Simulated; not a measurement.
Input, command and steps of a relaxation.

```yaml
crystal:
  lattice:
    - [8.6839631428, 0.0151255623, 0.0109837816]
    - [-2.1644412251, 3.7489221719, 0.0]
    - [0.0066078846, 0.003815064, 5.1461478042]
  atoms:
    - { symbol: Ba, position: [0.5024340718, 0.0024340718, 0.0045990027] }
    - { symbol: Ba, position: [-0.002162202, -0.002162202, -0.0003611487] }
    - { symbol: Al, position: [0.3324563422, 0.3324563422, 0.5042496549] }
    - { symbol: Al, position: [0.833647704, 0.333647704, 0.4682951523] }
    - { symbol: Si, position: [0.1695874065, 0.6695874065, 0.5103348146] }
    - { symbol: Si, position: [0.6641659131, 0.6641659131, 0.5385321661] }
    - { symbol: H, position: [0.8332040977, 0.3332040977, 0.129038843] }
basis:
  ecutwfc: 420
kpoints:
  mp_grid: { grid: [8, 8, 6] }
hamiltonian:
  xc: pbe
scf:
  occupations: { method: gaussian, width: 0.1 }
output:
  forces: true
  stress: true
  eigenvalues: true
  write_density: true
  write_potential: true
  elf: true
  volumetric_format: npy
relax:
  adjacent_minimum: "off"
  f_tol: 0.025
  max_steps: 70
  cell: { stress_tol: 0.12 }
```

```bash
dft run input.yaml --threads 2 --pin off --max-ram 5120MiB --backend cpu --events-out ev --progress --plain --runs-dir out
```

These are results of DFT PBE, scalar-relativistic, plane waves, PAW, not measurements.

Of 5 frames 5 are shown, positions in Å and forces in eV/Å; the SCF threshold varies from step to step. Steps run on the plane waves of an earlier cell, with a Pulay correction in the pressure. The basis is chosen afresh for the last frame, the zero of the energies, and can be on the way; energy and pressure step there, also at an unchanged geometry. The mark taken_back stands on steps that the optimiser undid.

```xyz
7
Lattice="8.6840 0.0151 0.0110 -2.1644 3.7489 0.0000 0.0066 0.0038 5.1461" Properties=species:S:1:pos:R:3:forces:R:3 pbc="T T T" step=1 free_energy_over_end_meV_per_atom=0.16 pressure_GPa=-0.08
Ba    4.3579    0.0167    0.0292    0.0140    0.0080    0.0040
Ba   -0.0141   -0.0081   -0.0019    0.0240    0.0140   -0.0280
Al    2.1708    1.2533    2.5986    0.0170    0.0100   -0.0120
Al    6.5203    1.2652    2.4191   -0.0280   -0.0160    0.0250
Si    0.0268    2.5147    2.6281   -0.0200   -0.0120    0.0310
Si    4.3336    2.5020    2.7787    0.0050    0.0030    0.0080
H     6.5152    1.2623    0.6732   -0.0120   -0.0070   -0.0290
7
Lattice="8.6688 0.0185 0.0121 -2.1592 3.7399 0.0000 0.0073 0.0042 5.1493" Properties=species:S:1:pos:R:3:forces:R:3 pbc="T T T" step=2 free_energy_over_end_meV_per_atom=1.74 pressure_GPa=0.14 taken_back
Ba    4.3656    0.0272    0.0277   -0.0570   -0.0330    0.0390
Ba    0.0184    0.0106   -0.0562   -0.1280   -0.0740    0.2200
Al    2.1551    1.2442    2.6172    0.0660    0.0380   -0.0900
Al    6.4931    1.2555    2.4212    0.0460    0.0260   -0.0820
Si    0.0086    2.4982    2.6600    0.0680    0.0390   -0.0700
Si    4.3145    2.4910    2.7967    0.0250    0.0150   -0.0340
H     6.5182    1.2701    0.6689   -0.0190   -0.0110    0.0170
7
Lattice="8.6783 0.0155 0.0078 -2.1629 3.7462 0.0000 0.0047 0.0027 5.1549" Properties=species:S:1:pos:R:3:forces:R:3 pbc="T T T" step=3 free_energy_over_end_meV_per_atom=0.06 pressure_GPa=-0.07
Ba    4.3563    0.0177    0.0297    0.0070    0.0040   -0.0030
Ba   -0.0071   -0.0041   -0.0100   -0.0060   -0.0030    0.0080
Al    2.1671    1.2512    2.6028    0.0190    0.0110   -0.0190
Al    6.5116    1.2620    2.4191   -0.0100   -0.0060    0.0100
Si    0.0223    2.5103    2.6370   -0.0040   -0.0020    0.0190
Si    4.3283    2.4989    2.7829    0.0060    0.0040    0.0080
H     6.5127    1.2627    0.6717   -0.0130   -0.0080   -0.0230
7
Lattice="8.6702 0.0150 0.0029 -2.1610 3.7430 0.0000 0.0018 0.0010 5.1589" Properties=species:S:1:pos:R:3:forces:R:3 pbc="T T T" step=4 free_energy_over_end_meV_per_atom=0.00 pressure_GPa=0.00
Ba    4.3530    0.0179    0.0219   -0.0070   -0.0040    0.0080
Ba   -0.0081   -0.0047   -0.0046    0.0090    0.0050   -0.0030
Al    2.1679    1.2516    2.5838   -0.0170   -0.0100    0.0040
Al    6.5037    1.2596    2.4150    0.0000    0.0000    0.0080
Si    0.0197    2.5067    2.6607    0.0070    0.0040   -0.0140
Si    4.3247    2.4968    2.7841    0.0050    0.0030    0.0010
H     6.5012    1.2581    0.6647    0.0030    0.0020   -0.0020
7
Lattice="8.6702 0.0150 0.0029 -2.1610 3.7430 0.0000 0.0018 0.0010 5.1589" Properties=species:S:1:pos:R:3:forces:R:3 pbc="T T T" step=5 free_energy_over_end_meV_per_atom=0.00 pressure_GPa=0.00
Ba    4.3530    0.0179    0.0219   -0.0070   -0.0040    0.0080
Ba   -0.0081   -0.0047   -0.0046    0.0090    0.0050   -0.0030
Al    2.1679    1.2516    2.5838   -0.0170   -0.0100    0.0030
Al    6.5037    1.2596    2.4150    0.0000    0.0000    0.0080
Si    0.0197    2.5067    2.6607    0.0070    0.0040   -0.0140
Si    4.3247    2.4968    2.7841    0.0050    0.0030    0.0010
H     6.5012    1.2581    0.6647    0.0030    0.0020   -0.0020
```

The run took 3.1 min on 2 threads of Arm Neoverse V1 (shared host), peak memory 0.77 GiB.